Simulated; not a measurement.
TiB2 under changes of volume

One of the cells (8.552 Å³/atom); the others are scaled copies at fixed shape and fractional positions:

```xyz
3
Lattice="3.0292 0.0000 0.0000 -1.5146 2.6234 0.0000 0.0000 0.0000 3.2284" Properties=species:S:1:pos:R:3 pbc="T T T"
Ti    0.0000    0.0000    0.0000
B     1.5146    0.8745    1.6142
B     0.0000    1.7489    1.6142
```

| Item | Value |
| --- | --- |
| Program | unnamed code |
| Functional | r2SCAN |
| Potentials or basis | all-electron LAPW, scalar-relativistic |
| Cutoff | 281 eV (chosen from the basis error) |
| Basis error allowed | 0.002 eV/atom |
| k mesh | 10 × 10 × 8 |
| Occupations | fermi-dirac, width 0.05 eV |
| Spin | no spin polarisation |

| volume (Å³/atom) | energy over the lowest point (meV/atom) | pressure (GPa) |
| --- | --- | --- |
| 8.039 | 23.65 | 16.8 |
| 8.210 | 9.25 | 10.2 |
| 8.381 | 1.59 | 4.3 |
| 8.552 | 0.00 | -1.2 |
| 8.723 | 3.92 | -6.1 |
| 8.894 | 12.88 | -10.6 |
| 9.065 | ? | ? |

What does the run at 9.065 Å³/atom give?

Energy over the lowest point 26.37 meV/atom; pressure -14.6 GPa.

Worked out: A Birch-Murnaghan fit of order 3 (a polynomial in V^(-2/3)) to the other rows has its minimum at 8.51 Å³/atom with B0 = V·E''(V) = 263 GPa and B' = 3.8 at fixed shape and positions, which overstates the stiffness. It gives 26.38 meV/atom at 9.065 Å³/atom, against the run's 26.37, and -dE/dV = -14.6 GPa, against -14.6.

Energies are extrapolated to zero smearing.

Run times: 7 timed runs behind this (r2SCAN single point; inputs of 3 atoms) took 4.4 to 4.8 s of wall time each (median 4.5 s), on 2 threads of Arm Neoverse V2. Launch command: `dft run input.yaml --threads 2 --pin off --max-ram 8192MiB --backend cpu --events-out ev --progress --plain --runs-dir out`. The hosts were shared, and the program was a development build.
